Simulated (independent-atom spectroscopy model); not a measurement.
Simulated ion backscattering from a thin film (Rutherford cross sections with L'Ecuyer screening, mean atomic weights, no energy loss or resonances); ideal resolution, and atoms about as light as the ion give no peak. Conditions: 2 MeV ⁷Li ions, scattering angle 120°.

Q: Which composition gives this spectrum?

```csv
energy (keV),relative intensity
898,1.6
1719,100.0
```

In this model the signal per atom, relative to the largest, is 0.0489 for the peak at 898, 1.00 for the peak at 1719.

A. LaAl₃
B. La₃Al
C. LaAl
D. LaAl₄

A: B. Assignments: 898 Al, 1719 La. Intensity over signal per atom gives Al 1.6/0.0489 ≈ 33, La 100.0/1.00 ≈ 100, in the ratio 1 : 3.
